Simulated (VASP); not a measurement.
Input of a VASP 6.6.1 run:

Contents of POSCAR:

```
LaSe
1.0
    0.0000000000      3.0240000000      3.0240000000
    3.0240000000      0.0000000000      3.0240000000
    3.0240000000      3.0240000000      0.0000000000
La Se
1 1
Direct
    0.0000000000      0.0000000000      0.0000000000
    0.5000000000      0.5000000000      0.5000000000
```

The input INCAR.step1:

```
SYSTEM = LaSe
ALGO = Normal
EDIFF = 1E-4
ENCUT = 520
GGA = PE
ISMEAR = -1
LASPH = .True.
LCHARG = .False.
LREAL = .False.
LWAVE = .True.
NBANDS = 16
NELM = 100
PREC = Accurate
SIGMA = 0.02
```

INCAR.step2

```
SYSTEM = LaSe
ALGO = Normal
EDIFF = 1E-6
ENCUT = 520
ISIF = 2
ISMEAR = -1
ISTART = 1
LASPH = .True.
LCHARG = .True.
LELF = .True.
LMIXTAU = .True.
LREAL = .False.
LVHAR = .True.
LWAVE = .False.
METAGGA = R2SCAN
NBANDS = 16
NELM = 100
PREC = Accurate
SIGMA = 0.02
```

File KPOINTS:

```
k-points
0
Gamma
  7 7 7
  0 0 0
```

Potentials or basis: VASP PAW PBE potentials, release 64 (La, Se).

Command:

```sh
$ cat potpaw_PBE.64/La/POTCAR potpaw_PBE.64/Se/POTCAR > POTCAR
$ cp INCAR.step1 INCAR
$ mpirun -np 1 vasp_std > vasp.out
$ cp INCAR.step2 INCAR
$ mpirun -np 1 vasp_std > vasp.out
```

Predict the band gap on the k mesh.

none (metal or under the smearing width).

Predict the pressure.

2.1 GPa.

Caveat: the PAW data sets were made with another functional, which shifts forces and pressure a little. Spin-orbit coupling is left out, which matters for the levels of La.

Time and hardware: the r2SCAN single point behind this (2 atoms in its input) needed 85 s of wall time on one MPI rank of Intel Xeon Platinum 8375C (Ice Lake). The host was shared with other jobs, which can slow a run.
